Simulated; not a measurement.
All numbers below come from DFT PBE, scalar-relativistic, plane waves, PAW. All cells share a 420 eV cutoff and Γ-centred k meshes spaced at most about 0.3 Å⁻¹ (about 0.25 or finer for metals, 2π included). No spin polarisation.

Temperature and zero-point effects are left out.

Problem. Which of these relaxed structures of Cd3P2 is the lowest in energy?
A.

```
Cd P
1.0
     8.86160    0.00000    0.00000
     0.00000    8.86160    0.00000
     0.00000    0.00000   12.45690
Cd P
24 16
Direct
  0.71007 0.00000 0.88357
  0.50000 0.21007 0.38357
  0.50000 0.78993 0.38357
  0.21007 0.50000 0.61643
  0.78993 0.50000 0.61643
  0.28993 0.00000 0.88357
  0.00000 0.71007 0.11643
  0.00000 0.28993 0.11643
  0.75645 0.00000 0.15083
  0.24355 0.00000 0.15083
  0.00000 0.75645 0.84917
  0.50000 0.74355 0.65083
  0.50000 0.25645 0.65083
  0.74355 0.50000 0.34917
  0.25645 0.50000 0.34917
  0.00000 0.24355 0.84917
  0.50000 0.28591 0.10140
  0.50000 0.71409 0.10140
  0.28591 0.50000 0.89860
  0.78591 0.00000 0.60140
  0.21409 0.00000 0.60140
  0.00000 0.78591 0.39860
  0.00000 0.21409 0.39860
  0.71409 0.50000 0.89860
  0.00000 0.50000 0.25831
  0.00000 0.50000 0.75831
  0.50000 0.00000 0.24169
  0.50000 0.00000 0.74169
  0.00000 0.00000 0.25736
  0.50000 0.50000 0.75736
  0.50000 0.50000 0.24264
  0.00000 0.00000 0.74264
  0.25743 0.74257 0.50000
  0.75743 0.75743 0.00000
  0.24257 0.24257 0.00000
  0.74257 0.25743 0.50000
  0.24257 0.75743 0.00000
  0.74257 0.74257 0.50000
  0.25743 0.25743 0.50000
  0.75743 0.24257 0.00000
```

B.

```
Cd P
1.0
     6.25357    0.00000    0.00000
     0.00000    6.25357    0.00000
     0.00000    0.00000    6.25357
Cd P
6 4
Direct
  0.00000 0.50000 0.50000
  0.00000 0.50000 0.00000
  0.50000 0.00000 0.50000
  0.00000 0.00000 0.50000
  0.50000 0.00000 0.00000
  0.50000 0.50000 0.00000
  0.25000 0.25000 0.25000
  0.25000 0.75000 0.75000
  0.75000 0.75000 0.25000
  0.75000 0.25000 0.75000
```

C.

```
Cd P
1.0
     3.37772    1.95012    6.00794
    -3.37772    1.95012    6.00794
     0.00000   -3.90025    6.00794
Cd P
6 4
Direct
  0.54878 0.95122 0.25000
  0.25000 0.54878 0.95122
  0.95122 0.25000 0.54878
  0.45122 0.04878 0.75000
  0.75000 0.45122 0.04878
  0.04878 0.75000 0.45122
  0.35912 0.35912 0.35912
  0.14088 0.14088 0.14088
  0.64088 0.64088 0.64088
  0.85912 0.85912 0.85912
```

Solution. A. The next of these, C, lies 80 meV/atom higher. Forms: A P4_2/nmc; C anti-corundum type, R-3c; B Pn-3m. Counting P atoms around Cd (those within 1.25 times the shortest such distance or 1.15 times the sum of covalent radii; a plus sign parts nearer from farther groups; a slash parts the counts of unlike sites): A has Cd 2+2/3+1; C has Cd 4; B has Cd 4. Origin: A, reached from a Materials Project cell; B, reached from a cell as deposited in COD; C, invented.

Cells relaxed within their symmetry can be saddle points. Some candidate types were left out of the draw beforehand, so a known form may be missing.
